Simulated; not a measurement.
## TaRu: do energies and stresses tell the same story?

The calculation used DFT PBE, scalar-relativistic, plane waves, PAW.

Plane waves to 420 eV, a k mesh through Γ of 14×14×12 on the computed 2-atom cell and Gaussian smearing (0.10 eV); no spin polarisation.

Relaxed cell: P4/mmm, a = 3.056 Å, b = 3.056 Å, c = 3.423 Å, α = 90.00°, β = 90.00°, γ = 90.00°, 2 atoms in the primitive cell. Whether it is the stable form of this composition wasn't checked.

Energies at zero smearing and pressures from the stress tensor, at volumes with shape and atoms relaxed:
```csv
V (Å³/atom),E − E(first) (meV/atom),P (GPa)
14.067,0.00,42.58
14.547,-106.95,29.23
15.026,-176.92,17.88
15.506,-215.44,8.22
15.986,-227.25,0.00
16.465,-216.34,-7.01
16.945,-186.05,-12.98
17.584,-120.44,-19.57
```

Task: Check P = −dE/dV between neighbouring volumes, and get the bulk modulus from the pressures alone.

Result: With 1 eV/Å³ = 160.2 GPa:
```
middle V (Å³/atom)  −ΔE/ΔV (GPa) mean P (GPa)
            14.307        35.730        35.908
            14.787        23.376        23.557
            15.266        12.868        13.051
            15.746         3.949         4.110
            16.225        -3.646        -3.507
            16.705       -10.120        -9.995
            17.264       -16.440       -16.275
```

The two differ by 0.18 GPa at most. The mean of two end pressures misses the average over a step by about ΔV² P″/12, up to 0.18 GPa here; with that taken off 0.05 GPa remains. The stress is the derivative of the free energy, not of the energy at zero smearing, and with free energies 0.00 GPa remains. Around V = 15.986 Å³/atom, the two neighbours give B = −V ΔP/ΔV = 15.986 × 15.23 / 0.959 = 253.9 GPa, against B0 = 252.8 GPa from the Birch–Murnaghan fit of the energies.

Spin–orbit coupling is left out, which can shift energies with elements as heavy as these.

Wall time of the runs with 2 atoms in the input, where recorded: PBE fixed-volume relaxation (7 runs), 18 to 43 s each; PBE single point, 47 s; PBE cell relaxation, 65 s. They ran on one thread of Arm Neoverse V1. Launch command: `dft run input.yaml --threads 1 --pin off --max-ram 2560MiB --backend cpu --events-out ev --progress --plain --runs-dir out`. This isn't a like-for-like benchmark. The hosts were shared, so the times are rough. The program was a development build.
